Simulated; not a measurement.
Which way does CaBr2 + MgF2 ⇌ CaF2 + MgBr2 run?

Plane-wave DFT with scalar-relativistic PAW potentials, cutoff 500 eV, Γ-centred meshes chosen by cell and gap, Gaussian smearing with energies taken to zero width. Every cell was relaxed (cell and atoms) in a run of its own, within the symmetry of its start. Functional: r2SCAN.

Total energies hold large constants for each element; a whole number of eV per atom of each element is taken off below, which cancels in a balanced reaction.

| compound | lowest structure computed | structures tried | V (Å³/atom) | gap on mesh (eV) | E (eV per formula unit, common shift removed) |
| --- | --- | --- | --- | --- | --- |
| CaBr2 | Pnnm | 2 | 33.03 | 5.17 | -6.3066 |
| MgF2 | P4_2/mnm | 3 | 10.85 | 8.07 | -11.6235 |
| CaF2 | Fm-3m | 6 | 13.41 | 8.03 | -12.1197 |
| MgBr2 | P-3m1 | 1 | 27.96 | 5.27 | -5.2710 |

**Question.** Work out the reaction energy at 0 K.

**Answer.** ΔE = E(CaF2) + E(MgBr2) − E(CaBr2) − E(MgF2) = 0.539 eV, or 52 kJ per mole of reaction (90 meV/atom). The left side is lower: Ca takes Br and Mg takes F. Pauling's electronegativities (Ca 1.0, Mg 1.31; Br 2.96, F 3.98) would pair Ca with F, the most ionic bond; the result goes the other way, so matching of sizes, lattice energies or covalent bonding outweigh it. The smaller cation ends with the smaller anion, the pairing that gives the greater sum of ionic lattice energies, which go as 1/(r₊ + r₋). All four are computed as solids; where they are solids at ordinary conditions entropy changes little. A lower structure that wasn't tried would shift the value, and mixed crystals may lie lower than either side.

Each cell of MgBr2 holds layers, and r2SCAN describes their binding at middle range but leaves out its long-range dispersion part.

Cost: 4 timed runs behind this (r2SCAN cell relaxation; inputs of 3 to 6 atoms) took 5.6 s to 2.4 min of wall time each, on 1 to 8 threads of various Arm Neoverse and Intel Xeon processors. Launch command of the longest: `dft run input.yaml --threads 1 --pin off --max-ram 2560MiB --backend cpu --events-out ev --progress --plain --runs-dir out`. The hosts were shared, so the times are rough. The program was a development build.
